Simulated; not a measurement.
# EuMg2Sb2 (P-3m1): equation of state and elastic constants

An exercise on one series of results from a longer session: the logs are not shown, and one member is left open.

Method: DFT PBE+U (U_eff = 6 eV on Eu 4f), scalar-relativistic, plane waves, PAW.

3 further runs of the same task are left out: 2 that didn't finish, 1 set aside as unsound or not needed. Runs told in other sessions of the task aren't counted.

## The system as given

Symmetry: P-3m1, No. 164, trigonal system. The conventional cell has a = 4.736 Å, b = 4.736 Å, c = 7.766 Å, α = 90.00°, β = 90.00°, γ = 120.00°. Eu (site symmetry -3m) is surrounded by 6 Sb at 3.37 Å. Around Mg (site symmetry 3m) lie 4 Sb at 2.88 to 2.93 Å. Sb (site symmetry 3m) has 4 Mg at 2.88 to 2.93 Å and 3 Eu at 3.37 Å in its first shell of neighbours.

As a file:

```xyz
5
Lattice="4.7362 0.0000 0.0000 -2.3681 4.1017 0.0000 0.0000 0.0000 7.7655" Properties=species:S:1:pos:R:3 pbc="T T T"
Eu    0.0000    0.0000    0.0000
Mg    0.0000    2.7345    4.8883
Mg    2.3681    1.3672    2.8772
Sb    2.3681    1.3672    5.8036
Sb    0.0000    2.7345    1.9620
```

An earlier run at PBE+U (U_eff = 6 eV on Eu 4f) left this cell at 30.171 Å³/atom and 0.00 GPa (6×6×4 mesh).

Volume factors to run: 0.980, 1.020, 0.960, 1.040, 1.070, 1.100, 0.945.

Set-up of the first run:

input.yaml reads:

```yaml
crystal:
  lattice:
    - [4.7044372826, 0.0, 0.0]
    - [-2.3522186413, 4.0741621973, 0.0]
    - [0.0, 0.0, 7.7134198071]
  atoms:
    - { symbol: Eu, position: [0.0, 0.0, 0.0], spin: 7.64 }
    - { symbol: Mg, position: [0.3333333333, 0.6666666667, 0.629490844] }
    - { symbol: Mg, position: [0.6666666667, 0.3333333333, 0.370509156] }
    - { symbol: Sb, position: [0.6666666667, 0.3333333333, 0.7473503292] }
    - { symbol: Sb, position: [0.3333333333, 0.6666666667, 0.2526496708] }
basis:
  ecutwfc: 420
  ecutrho_ratio: 4
kpoints:
  mp_grid: { grid: [6, 6, 4] }
hamiltonian:
  xc: pbe
  hubbard:
    sites:
      - { species: Eu, l: f, u_eff: 6.0, starting_ns: start.occupation_matrices }
    ns_hold: { iters: 6 }
scf:
  occupations: { method: gaussian, width: 0.05 }
  lower_state_search: "off"
output:
  forces: true
  stress: true
  eigenvalues: true
  populations: true
magnetization:
  spin_polarized: true
relax:
  f_tol: 0.01
  max_steps: 40
  cell: { stress_tol: 0.1, fix: [volume] }
```

The open shells start from the occupation matrices of the run at the neighbouring geometry (file start.occupation_matrices).

Command:

```bash
$ dft run input.yaml --threads 4 --pin off --max-ram 7168MiB --backend cpu --events-out ev --progress --plain --runs-dir out
```

Steps of the session up to this table: Scaling the volume by 0.980; Scaling the volume by 1.020; Scaling the volume by 0.960; At 1.040 of the relaxed volume; Scaling the volume by 1.070; At 1.100 of the relaxed volume; Scaling the volume by 0.945.

One table of the session follows, with a row left open; its other results are not shown here.

It belongs to the step «Energy and pressure against volume». 

| volume (Å³/atom) | energy (meV/atom) | pressure (GPa) | gap (eV) | moment of atom 1 (μB) |
| --- | --- | --- | --- | --- |
| 28.512 | 12.04 | 2.44 | 0.38 | 6.93 |
| 28.965 | 6.20 | 1.70 | 0.42 | 6.93 |
| 29.568 | ? | ? | ? | ? |
| 30.171 | 0.00 | 0.00 | 0.52 | 6.95 |
| 30.775 | 1.40 | -0.73 | 0.57 | 6.95 |
| 31.378 | 5.41 | -1.39 | 0.61 | 6.96 |
| 32.284 | 15.77 | -2.26 | 0.67 | 6.96 |
| 33.189 | 30.66 | -3.00 | 0.72 | 6.97 |

Q: Estimate the row for volume (Å³/atom) = 29.568 from the others.

Worked estimate for «energy (meV/atom)». A straight line through the neighbours (28.965, 6.20) and (30.171, 0.00) gives 6.20 + (0.00 − 6.20) × (29.568 − 28.965) / (30.171 − 28.965) = 3.10; a parabola fitted to 4 rows on both sides gives 1.53.

**Answer.** energy (meV/atom): 1.50; pressure (GPa): 0.81; gap (eV): 0.47; moment of atom 1 (μB): 6.94. In «energy (meV/atom)» the line misses by +1.60 and the parabola by +0.03.

Caveats from the session: Warnings in the runs' records: stability check not made.

Run times: 9 of the runs behind this (inputs of 5 atoms) took 25 s to 3.2 min of wall time each (median 28 s), on 4 threads of Arm Neoverse V2. For example: PBE+U fixed-volume relaxation (7 runs), 25 to 28 s each; PBE+U elastic-constant run, 3.2 min. The times give a sense of scale, and aren't a controlled comparison. The hosts were shared with other jobs. The program was a development build.
